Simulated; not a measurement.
Task: a convergence test of the plane-wave cutoff of TaO₂F, space group P4/mmm, with the program, Python API. Give the script and its output. Use (first run): LDA, PAW, cutoff 250 eV, 3×3×3 k-points, fixed occupations. The script varies cutoff (eV): 250, 325, 400, 475.

```
Ta O F
1.0
     3.88904    0.00000    0.00000
     0.00000    3.88904    0.00000
     0.00000    0.00000    4.10910
Ta O F
1 2 1
Direct
  0.00000 0.00000 0.00000
  0.00000 0.50000 0.00000
  0.50000 0.00000 0.00000
  0.00000 0.00000 0.50000
```

The script, `ecut_tao2f.py`:
```python
# -*- coding: utf-8 -*-
"""Convergence of TaO2F with the plane-wave cutoff."""

import dft as az
import numpy as np


def main():
    vectors = np.array([
        [3.88904, 0.0, 0.0],
        [0.0, 3.88904, 0.0],
        [0.0, 0.0, 4.1091],
    ])
    tao2f = (
        az.Lattice.of(vectors)
        .atom("Ta", [0.0, 0.0, 0.0])
        .atom("O", [0.0, 0.5, 0.0])
        .atom("O", [0.5, 0.0, 0.0])
        .atom("F", [0.0, 0.0, 0.5])
    )

    calc = (
        tao2f.calculation()
        .functional("lda")
        .kpoints(mesh=(3, 3, 3))
        .occupations(az.OccupationsMethod.FIXED)
        .scf(max_iterations=60, extra_bands=6)
    )

    rows = []
    for value in [250, 325, 400, 475]:
        r = calc.basis(value).run().report
        rows.append((value, r["free_energy_ev"] / len(r["lattice"]["sites"]), r["n_iterations"], r["n_pw"]))

    print(" cutoff (eV)   F/atom (eV)    iterations   plane waves")
    for row in rows:
        print(f"{str(row[0]):>12s}  {row[1]:12.5f}  {row[2]:12d}  {row[3]:12d}")

    # the last row is the reference
    for row in rows[:-1]:
        shift = 1000 * (row[1] - rows[-1][1])
        print(f"{row[0]}: {shift:+.2f} meV/atom" + ("  (within 5 meV)" if abs(shift) < 5 else ""))


if __name__ == "__main__":
    main()
```

```console
$ python ecut_tao2f.py
DeckWarning: basis.ecutwfc = 250 eV is below the records' recommended 420 eV, and the density's cutoff is lower with it unless basis.ecutrho_ratio is high enough to keep the records' density cutoff: compare with a run at a higher cutoff
DeckWarning: basis.ecutwfc = 325 eV is below the records' recommended 420 eV, and the density's cutoff is lower with it unless basis.ecutrho_ratio is high enough to keep the records' density cutoff: compare with a run at a higher cutoff
DeckWarning: basis.ecutwfc = 400 eV is below the records' recommended 420 eV, and the density's cutoff is lower with it unless basis.ecutrho_ratio is high enough to keep the records' density cutoff: compare with a run at a higher cutoff
 cutoff (eV)   F/atom (eV)    iterations   plane waves
         250   -2895.83564             8           563
         325   -2897.38542             8           825
         400   -2897.57680             7          1117
         475   -2897.59093             7          1423
250: +1755.29 meV/atom
325: +205.51 meV/atom
400: +14.12 meV/atom
```
(Warnings from the package without file and line.)

What to keep in mind:
- Spin is left out of this run.
- The k-point mesh is coarse, and energy and stress weren't tested for convergence.
- Spin-orbit coupling, which matters for elements this heavy, is left out.
- This cell is a computed structure, which may not be the phase found in nature.
- Shifts are counted from the last row, which is itself no proven limit.

(A comment or docstring line of the script was reworded after the run, the code is as it ran; lines on the test bed's own set-up are left out of the output.)

Time and hardware: 5 timed runs behind this (inputs of 4 atoms) needed 0.46 to 4 s of wall time each (median 0.68 s), on one thread (processor not recorded). The program was a development build.
